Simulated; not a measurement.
## LiGa: computed DOS

```cif
data_structure
_symmetry_space_group_name_H-M 'P 1'
_symmetry_Int_Tables_number 1
_cell_length_a 4.3621
_cell_length_b 4.3621
_cell_length_c 4.3621
_cell_angle_alpha 60.000
_cell_angle_beta 60.000
_cell_angle_gamma 60.000
_cell_volume 58.69
loop_
_atom_site_label
_atom_site_type_symbol
_atom_site_fract_x
_atom_site_fract_y
_atom_site_fract_z
_atom_site_occupancy
Li1 Li 0.00000 0.00000 0.00000 1
Li2 Li 0.25000 0.25000 0.25000 1
Ga1 Ga 0.50000 0.50000 0.50000 1
Ga2 Ga 0.75000 0.75000 0.75000 1
```

The runs use the primitive cell with vectors (0.000, 3.084, 3.084), (3.084, 0.000, 3.084), (3.084, 3.084, 0.000) Å, to which the k mesh refers.

The cell is COD entry 1540165, as deposited and not checked against the literature; nothing was relaxed.

Method: DFT, PBE, all-electron LAPW, scalar-relativistic.

Numerical set-up: a Γ-centred 12×12×12 k mesh, Fermi–Dirac smearing of 0.05 eV, basis error target 1 meV/atom, no spin polarisation.

States per eV and cell, averaged over 0.6 eV, from -10.6 to 0.6 eV, with energies (bin centres) from the Fermi level; empty bins are left out. 

```json
{"E (eV)": "-10.4", "total": "0.18"}
{"E (eV)": "-9.8", "total": "0.49"}
{"E (eV)": "-9.2", "total": "0.77"}
{"E (eV)": "-8.6", "total": "1.03"}
{"E (eV)": "-8.0", "total": "0.69"}
{"E (eV)": "-7.4", "total": "0.19"}
{"E (eV)": "-6.8", "total": "0.48"}
{"E (eV)": "-6.2", "total": "1.15"}
{"E (eV)": "-5.6", "total": "0.59"}
{"E (eV)": "-5.0", "total": "0.38"}
{"E (eV)": "-4.4", "total": "0.37"}
{"E (eV)": "-3.8", "total": "1.43"}
{"E (eV)": "-3.2", "total": "1.63"}
{"E (eV)": "-2.6", "total": "1.39"}
{"E (eV)": "-2.0", "total": "1.12"}
{"E (eV)": "-1.4", "total": "0.84"}
{"E (eV)": "-0.8", "total": "0.41"}
{"E (eV)": "-0.2", "total": "0.24"}
{"E (eV)": "0.4", "total": "1.91"}
```

The run behind this (4 atoms in its input) took 31 s of wall time on one thread (processor not recorded). The program was a development build.
